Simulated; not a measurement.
Runs of the program on Cr. Symmetry: P6_3/mmc, No. 194, hexagonal system. The conventional cell has a = 2.714 Å, b = 2.714 Å, c = 4.410 Å, α = 90.00°, β = 90.00°, γ = 120.00°. Cr (site symmetry -6m2) is surrounded by 12 Cr at 2.71 Å. This isn't the form of Cr at room conditions, which is bcc.

```tsv
task	level	k mesh	smearing	points for each segment of the path	gap on the mesh (eV)	pressure (GPa)	moment (μB)
band structure	PBEsol	11 × 11 × 6	fermi-dirac 0.05 eV	14	none	-32.1	1.64
band structure	revPBE	11 × 11 × 6	fermi-dirac 0.05 eV	14	none	-6.5	0.00
phonons	PBE	8 × 8 × 5	fermi-dirac 0.05 eV	-	none	-	(a)
band structure	LDA	11 × 11 × 6	fermi-dirac 0.05 eV	14	none	-38.3	1.11
band structure	RPBE	11 × 11 × 6	fermi-dirac 0.05 eV	14	none	(b)	0.00
single point	PBE	11 × 11 × 6	gaussian 0.028 eV	-	none	-25.6	1.74
band structure	PBE	11 × 11 × 6	fermi-dirac 0.05 eV	14	none	-25.5	1.72
single point	PBE	11 × 11 × 6	gaussian 0.011 eV	-	none	-25.6	1.75
single point	PBE	11 × 11 × 6	gaussian 0.012 eV	-	none	-25.6	1.75
single point	PBE	11 × 11 × 6	gaussian 0.027 eV	-	none	-25.6	1.74
```

Alike in all rows: potentials or basis built-in PAW; spin collinear, ferromagnetic start; cell as given; cutoff (eV) 420.

Problem. Fill in the values left out.

Solution. (a) 1.88; (b) -4.6.

Caveats: so large a pressure means that the cell lies far from this level's equilibrium, or that cutoff or potentials fall short (some runs); the PAW data sets come from PBE, with cores solved anew for the run's functional, which leaves a small shift of forces and pressure (some runs); the pressure on the cell as given is tens of GPa (some runs); the starting moments weren't kept (some runs); some modes are imaginary (some runs).

A gap of «none» marks a metal or a gap under the smearing width.

Wall-clock times: LDA band structure (2 atoms), 10 s; PBE band structure (2 atoms), 22 s; PBE single point (4 runs, 2 atoms), 21 to 25 s each; PBEsol band structure (2 atoms), 26 s; PBE phonon run, 32 s; RPBE band structure (2 atoms), 2 min; revPBE band structure (2 atoms), 2 min. They ran on 2 threads of Intel Xeon at 2.5 GHz (Skylake/Cascade Lake). This isn't a like-for-like benchmark. The hosts were shared, and the program was a development build.
